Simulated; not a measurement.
SnTe: the effect of target pressure

SnTe:

```xyz
2
Lattice="0.0000 3.1509 3.1509 3.1509 0.0000 3.1509 3.1509 3.1509 0.0000" Properties=species:S:1:pos:R:3 pbc="T T T"
Te    3.1509    3.1509    3.1509
Sn    0.0000    0.0000    0.0000
```

Alike in all runs:

| Property | Result |
| --- | --- |
| Program | unnamed code |
| Task | relaxation of cell and atoms |
| Functional | PBE |
| Potentials or basis | built-in PAW |
| Cutoff | 420 eV (not typed: the program's choice for these potentials) |
| k mesh | 7 × 7 × 7 |
| Occupations | fermi-dirac, width 0.05 eV |
| Spin | no spin polarisation |

Each run relaxes the cell or the atoms first.

```csv
target pressure,relaxed volume (Å³/atom)
0 GPa,32.87
2 GPa,31.43
5 GPa,29.76
10 GPa,?
20 GPa,25.10
30 GPa,23.17
```

Problem. What does the run with target pressure 10 GPa give?

Solution. Relaxed volume 27.75 Å³/atom.

Worked out: In Murnaghan's law V^(-B') rises as a straight line in P. The other rows fit best with B' = 3.5, V0 = 32.81 Å³/atom and B0 = 44 GPa, which gives 27.79 Å³/atom at 10 GPa, against the run's 27.75.

Caveats: the plane-wave basis is chosen anew once the cell has moved, so the energies of steps on either side of that aren't comparable; the volume moved by over 15 % (some runs).

Run times: 6 timed runs behind this (PBE cell relaxation; inputs of 2 atoms) needed 3.5 to 4.8 s of wall time each (median 4.4 s), on 2 threads of Arm Neoverse V2. Launch command: `dft run input.yaml --threads 2 --pin off --max-ram 5632MiB --backend cpu --events-out ev --progress --plain --runs-dir out`. The hosts were shared, so the times are rough. The program was a development build.
